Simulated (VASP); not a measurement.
# EuO2 (I4/mmm) in VASP: further runs, part 2 of 2

VASP 6.6.1. The steps go on from the part before.

## Step 3: Relaxation of cell and atoms, r2SCAN+rVV10, collinear spin, ferromagnetic start

Input file INCAR:

```
SYSTEM = EuO2
ALGO     = Normal         ! electronic algorithm
BPARAM   = 11.95        
CPARAM   = 0.0093       
EDIFF    = 1E-7           ! SCF threshold, eV
EDIFFG   = -0.005         ! ionic threshold
ENCUT    = 600            ! plane-wave cutoff, eV
IBRION   = 2              ! ionic algorithm
ISIF     = 3              ! what is computed and relaxed
ISMEAR   = 0              ! smearing method
ISPIN    = 2              ! spin polarisation
IVDW_NL  = 2            
LASPH    = .True.         ! aspherical terms in the spheres
LCHARG   = .False.        ! write CHGCAR
LMAXMIX  = 6              ! l up to which the mixer works
LMIXTAU  = .True.       
LORBIT   = 11             ! projections on sites
LREAL    = .False.        ! projectors in reciprocal space
LUSE_VDW = .True.       
LWAVE    = .False.        ! write WAVECAR
MAGMOM   = 7 0 0          ! initial moments
METAGGA  = R2SCAN         ! meta-GGA
NELM     = 150            ! most SCF steps
NSW      = 40             ! ionic steps
PREC     = Accurate       ! precision mode
SIGMA    = 0.05           ! smearing width, eV
```

Input file KPOINTS:

```
k-points
0
Gamma
  7 7 7
  0 0 0
```

Input file POSCAR:

```
EuO2
1.0
   -1.9305536475      1.9305536475      2.7386088345
    1.9305536475     -1.9305536475      2.7386088345
    1.9305536475      1.9305536475     -2.7386088345
Eu O
1 2
Direct
    0.5000000000      0.5000000000      0.0000000000
    0.2500000000      0.7500000000      0.5000000000
    0.7500000000      0.2500000000      0.5000000000
```

Potentials or basis: VASP PAW PBE potentials, release 64 (Eu, O).

Launch:

```sh
> cat potpaw_PBE.64/Eu/POTCAR potpaw_PBE.64/O/POTCAR > POTCAR
> mpirun -np 1 vasp_std > vasp.out
```

OUTCAR:

```text
SYSTEM = EuO2
   BPARAM = 11.95
   EDIFF = 1E-7
   EDIFFG = -0.005
   ENCUT = 600
   IBRION = 2
   ISIF = 3
   ISMEAR = 0
   ISPIN = 2
   IVDW_NL = 2
   LASPH = .True.
   LORBIT = 11
   LREAL = .False.
   METAGGA = R2SCAN
   NELM = 150
   NSW = 40
   PREC = Accurate

 ion  position               nearest neighbor table
   1  0.500  0.500  0.000-   2 2.37   3 2.37   2 2.37   3 2.37   2 2.37   3 2.37   2 2.37   3 2.37

   2  0.250  0.750  0.500-   1 2.37   1 2.37   1 2.37   1 2.37
   3  0.750  0.250  0.500-   1 2.37   1 2.37   1 2.37   1 2.37

  LATTYP: Found a body centered tetragonal cell.
 ALAT       =     3.8611072950
 C/A-ratio  =     1.4185613739

  Lattice vectors:

 A1 = (  -1.9305536475,   1.9305536475,   2.7386088345)
 A2 = (   1.9305536475,  -1.9305536475,   2.7386088345)
 A3 = (   1.9305536475,   1.9305536475,  -2.7386088345)

Analysis of symmetry for initial positions (statically):
=====================================================================
 Subroutine PRICEL returns:
 Original cell was already a primitive cell.

 Routine SETGRP: Setting up the symmetry group for a
 body centered tetragonal supercell.

 Subroutine GETGRP returns: Found 16 space group operations
 (whereof 16 operations were pure point group operations)
 out of a pool of 16 trial point group operations.

The static configuration has the point symmetry D_4h.

Analysis of symmetry for dynamics (positions and initial velocities):
=====================================================================
 Subroutine PRICEL returns:
 Original cell was already a primitive cell.

 Routine SETGRP: Setting up the symmetry group for a
 body centered tetragonal supercell.

 Subroutine GETGRP returns: Found 16 space group operations
 (whereof 16 operations were pure point group operations)
 out of a pool of 16 trial point group operations.

The dynamic configuration has the point symmetry D_4h.

Analysis of structural, dynamic, and magnetic symmetry:
=====================================================================
 Subroutine PRICEL returns:
 Original cell was already a primitive cell.

 Routine SETGRP: Setting up the symmetry group for a
 body centered tetragonal supercell.

 Subroutine GETGRP returns: Found 16 space group operations
 (whereof 16 operations were pure point group operations)
 out of a pool of 16 trial point group operations.

The overall configuration has the point symmetry D_4h.

 Subroutine INISYM returns: Found 16 space group operations
 (whereof 16 operations are pure point group operations),
 and found     1 'primitive' translations

----------------------------------------------------------------------------------------

                                     Primitive cell

  volume of cell :      40.8276

  direct lattice vectors                    reciprocal lattice vectors
    -1.930553648  1.930553648  2.738608834     0.000000000  0.258993062  0.182574449
     1.930553648 -1.930553648  2.738608834     0.258993062  0.000000000  0.182574449
     1.930553648  1.930553648 -2.738608834     0.258993062  0.258993062  0.000000000

  length of vectors
[... 72 lines left out ...]
   NGX,Y,Z   is equivalent  to a cutoff of  13.76, 13.76, 13.76 a.u.
   NGXF,Y,Z  is equivalent  to a cutoff of  27.51, 27.51, 27.51 a.u.
 SYSTEM =  EuO2
   PREC   = accura    normal or accurate (medium, high low for compatibility)
   ISTART =      0    job   : 0-new  1-cont  2-samecut
   ICHARG =      2    charge: 1-file 2-atom 10-const
   ISPIN  =      2    spin polarized calculation?
   LNONCOLLINEAR =      F non collinear calculations
   LSORBIT =      F    spin-orbit coupling
   LASPH  =      T    aspherical Exc in radial PAW
   ENCUT  =  600.0 eV  44.10 Ry    6.64 a.u.   7.72  7.72  7.72*2*pi/ulx,y,z
   NELM   =    150;   NELMIN=  2; NELMDL= -5     # of ELM steps
   EDIFF  = 0.1E-06   stopping-criterion for ELM
   LREAL  =      F    real-space projection
   EDIFFG = -.5E-02   stopping-criterion for IOM
   NSW    =     40    number of steps for IOM
   IBRION =      2    ionic relax: 0-MD 1-quasi-New 2-CG
   NFREE  =      1    steps in history (QN), initial steepest desc. (CG)
   ISIF   =      3    stress and relaxation
   ISYM   =      2    0-nonsym 1-usesym 2-fastsym
   POTIM  = 0.5000    time-step for ionic-motion
   TEBEG  =    0.0;   TEEND  =   0.0 temperature during run
   PSTRESS=    0.0 pullay stress
   NELECT =      29.0000    total number of electrons
   NUPDOWN=      -1.0000    fix difference up-down
   EMIN   =  10.00;   EMAX   =-10.00  energy-range for DOS
   EFERMI =   0.00;   METHOD = LEGACY
   ISMEAR =     0;   SIGMA  =   0.05  broadening in eV -4-tet -1-fermi 0-gaus
   EFERMI_NEDOS =   21; number of points for ismear=-14 and -15
   IALGO  =     38    algorithm
   IMIX   =      4    mixing-type and parameters
     AMIX     =   0.40;   BMIX     =  1.00
     AMIX_MAG =   1.60;   BMIX_MAG =  1.00
  volume/ion in A,a.u.               =      13.61        91.84
  Fermi-wavevector in a.u.,A,eV,Ry     =   1.460684  2.760292 29.029357  2.133598
  Thomas-Fermi vector in A             =   2.577104
   LORBIT       =     11    0 simple, 1 ext, 2 COOP (PROOUT), +10 PAW based schemes
   METAGGA = R2SCAN    functional components
   LHFCALC =     F    Hartree Fock is set to
   AEXX    =    0.0000 exact exchange contribution
   IVDW_NL    =     2    kernel type
   BPARAM     =11.9500
   IVDW    =     0    specifies the selected vdW correction
   LEPSILON=     F    determine dielectric tensor
   LRPA    =     F    only Hartree local field effects (RPA)
 conjugate gradient relaxation of ions
 spin polarized calculation
 Gauss-broadening in eV      SIGMA  =   0.05
  energy-cutoff  :      600.00
  volume of cell :       40.83
 maximum number of plane-waves:      1376
   NGX = 15   NGY = 15   NGZ = 15

--------------------------------------- Ionic step        1  -------------------------------------------

 number of electron      28.9999995 magnetization       4.9999960

 Free energy of the ion-electron system (eV)
  ---------------------------------------------------
  ext. energy  EPLUGINS =         0.00000000
  ---------------------------------------------------
  free energy    TOTEN  =       -58.61937332 eV

  energy without entropy =      -58.61600103  energy(sigma->0) =      -58.61768717

------------------------ aborting loop because EDIFF is reached ----------------------------------------

  FORCE on cell =-STRESS in cart. coord.  units (eV):
  Direction    XX          YY          ZZ          XY          YZ          ZX
  --------------------------------------------------------------------------------------
  -------------------------------------------------------------------------------------
  Total       -1.0120841     -1.0120841     -1.0042071      0.0000000      0.0000000      0.0000000
  in kB      -39.7167270    -39.7167270    -39.4076111      0.0000000      0.0000000      0.0000000
  external PRESSURE =     -39.6136883 kB  Pullay stress =       0.0000000 kB
[... 61 lines left out ...]
--------------------------------------- Ionic step        3  -------------------------------------------

 number of electron      28.9999996 magnetization       5.0000001

 Free energy of the ion-electron system (eV)
  ---------------------------------------------------
  ext. energy  EPLUGINS =         0.00000000
  ---------------------------------------------------
  free energy    TOTEN  =       -58.63479864 eV

  energy without entropy =      -58.63144040  energy(sigma->0) =      -58.63311952

 E-fermi :   1.8370     XC(G=0): -11.9491

 val. band max:        1.8322534643   @ k =  -0.2857  -0.4286   0.2857
 cond. band min:       1.8644230884   @ k =  -0.2857   0.4286   0.1429
 fundamental gap:      0.0321696242
 Fermi energy:         1.8370199111

 spin component 1

 k-point     1 :       0.0000    0.0000    0.0000
  band No.  band energies     occupation
      1     -39.8597      1.00000
      2     -17.3887      1.00000
      3     -17.3884      1.00000
      4     -17.3884      1.00000
      5     -15.9820      1.00000
      6     -14.4367      1.00000
[... 589 lines left out ...]
     21       9.5446      0.00000
     22      10.6820      0.00000

 [... further k-points ...]

 spin component 2

 k-point     1 :       0.0000    0.0000    0.0000
  band No.  band energies     occupation
      1     -36.7307      1.00000
      2     -16.8290      1.00000
      3     -15.5437      1.00000
      4     -15.2084      1.00000
      5     -15.2075      1.00000
      6     -15.2075      1.00000
[... 621 lines left out ...]
  FREE ENERGIE OF THE ION-ELECTRON SYSTEM (eV)
  ---------------------------------------------------
  free  energy   TOTEN  =       -58.6347986434 eV

  energy  without entropy=      -58.6314404033  energy(sigma->0) =      -58.63311952

 reached required accuracy - stopping structural energy minimisation

 total charge

# of ion       s       p       d       f       tot
--------------------------------------------------
    1        2.057   5.781   0.582   6.109  14.529
    2        1.579   3.407   0.000   0.000   4.985
    3        1.579   3.407   0.000   0.000   4.985
--------------------------------------------------
tot          5.215  12.595   0.582   6.109  24.500

 magnetization (x)

# of ion       s       p       d       f       tot
--------------------------------------------------
    1       -0.015  -0.177   0.091   5.881   5.781
    2       -0.011  -0.450   0.000   0.000  -0.462
    3       -0.011  -0.450   0.000   0.000  -0.462
--------------------------------------------------
tot         -0.038  -1.077   0.091   5.881   4.857
```

Wall time 16 min (1 thread of Intel Xeon 6975P-C (Granite Rapids), shared host); peak memory 0.43 GiB.

What came out:

```
Free energy                                           : -58.6348 eV
Relaxed volume                                        : 13.21 Å³/atom
Relaxed cell                                          : a = 3.829 Å, b = 3.829 Å, c = 3.829 Å, α = 120.10°, β = 120.10°, γ = 89.82°
Space group after relaxing (to 0.05 Å)                : Fm-3m (No. 225)
Energy gained by relaxing                             : 5.1 meV/atom
Ionic steps                                           : 3
Pressure after relaxing                               : -0.1 GPa
Band gap on the k mesh                                : none (metal or under the smearing width)
Net moment                                            : 5.00 μB per cell
Site moments                                          : Eu +5.78; O -0.46 μB
Valence electrons inside the program's atomic spheres : Eu 14.53; O 4.99
```

Step by step:
| step | energy change (eV) | largest force (eV/Å) | pressure (GPa) | volume (Å³) |
| --- | --- | --- | --- | --- |
| 1 | 0.0000 | 0.0000 | -3.96 | 40.83 |
| 2 | -0.0089 | 0.0000 | 2.83 | 38.87 |
| 3 | -0.0154 | 0.0000 | -0.05 | 39.62 |

Final structure:
```xyz
3
Lattice="-1.9113 1.9113 2.7115 1.9113 -1.9113 2.7115 1.9113 1.9113 -2.7115" Properties=species:S:1:pos:R:3 pbc="T T T"
Eu    0.0000    0.0000    2.7115
O     1.9113    0.0000    1.3557
O     0.0000    1.9113    1.3557
```

Levels at points of the mesh, in eV from the Fermi level:
Spin up:
| k point | band 15 | band 16 | band 17 | band 18 | band 19 | band 20 |
| --- | --- | --- | --- | --- | --- | --- |
| (0.00, 0.00, 0.00) | -1.53 | 0.07 | 0.72 | 0.75 | 0.75 | 6.27 |
Spin down:
| k point | band 9 | band 10 | band 11 | band 12 | band 13 | band 14 | band 15 | band 16 |
| --- | --- | --- | --- | --- | --- | --- | --- | --- |
| (0.00, 0.00, 0.00) | -4.36 | -1.22 | -1.22 | -1.22 | 4.44 | 5.17 | 5.17 | 5.17 |

Caveat: the PAW data sets were made with another functional, which shifts forces and pressure a little; spin-orbit coupling is left out, which moves the levels of the heavy elements; a cell with one magnetic atom can't hold antiferromagnetic order, which such compounds often take; without U or exact exchange the f levels are misplaced, which can close gaps and shift moments and volumes. The state reached can hang on the start; a lower one may exist.
